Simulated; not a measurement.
## YbI2 under changes of volume

One of the cells (44.908 Å³/atom); the others are scaled copies at fixed shape and fractional positions:

```
Yb I
1.0
     4.49570    0.00000    0.00000
    -2.24785    3.89339    0.00000
     0.00000    0.00000    7.69703
Yb I
1 2
Cartesian
  0.0000 0.0000 0.0000
  2.2478 1.2978 1.7771
  0.0000 2.5956 5.9199
```

The cell comes from a database or a generator and needn't be the stable form of this composition.

| Item | Value |
| --- | --- |
| Program | unnamed code |
| Functional | r2SCAN |
| Potentials or basis | built-in PAW |
| Cutoff | 500 eV (not typed: the program's choice for these potentials) |
| k mesh | 7 × 7 × 4 |
| Occupations | fermi-dirac, width 0.05 eV |
| Spin | collinear spin, ferromagnetic start |
| Starting moments | [1.0, 0.0, 0.0] μB |

```csv
volume (Å³/atom),energy over the lowest point (meV/atom),pressure (GPa),gap on the mesh (eV),largest force (eV/Å)
42.214,6.52,1.1,1.00,0.301
43.112,1.76,0.6,1.04,0.184
44.010,0.00,0.1,1.08,0.075
44.908,?,?,?,?
45.807,4.21,-0.8,1.16,0.118
46.705,9.66,-1.1,1.20,0.204
47.603,17.03,-1.5,1.24,0.284
```

Task: What does the run at 44.908 Å³/atom give?

Result: Energy over the lowest point 0.91 meV/atom; pressure -0.4 GPa; gap on the mesh 1.12 eV; largest force 0.025 eV/Å.

Worked out: A Birch-Murnaghan fit of order 3 (a polynomial in V^(-2/3)) to the other rows has its minimum at 44.14 Å³/atom with B0 = V·E''(V) = 23 GPa and B' = 4.4 at fixed shape and positions, which overstates the stiffness. It gives 0.90 meV/atom at 44.908 Å³/atom, against the run's 0.91, and -dE/dV = -0.4 GPa, against -0.4. A straight line through the other rows of the gap, of slope 2 eV per unit of ln V, gives 1.12 eV, against the run's 1.12.

Energies are extrapolated to zero smearing.

Caveats: the magnetic or orbital state may not be the lowest; odd divisions of the mesh miss points on the zone boundary, where band edges often lie, so the gap on the mesh can be too wide; spin-orbit coupling is left out, which moves the levels of the heavy elements; without U or exact exchange the f levels are misplaced, which can shift volumes; the PAW data sets come from PBE, with cores solved anew for the run's functional, which leaves a small shift of forces and pressure; the starting moments weren't kept.

A mesh can miss the band edges.

Run times: 7 timed runs behind this (r2SCAN single point; inputs of 3 atoms) took 34 to 53 s of wall time each (median 45 s), on 2 threads of Intel Xeon at 2.7 GHz. Launch command: `dft run input.yaml --threads 2 --pin off --max-ram 5632MiB --backend cpu --events-out ev --progress --plain --runs-dir out`. The hosts were shared with other jobs. The program was a development build.
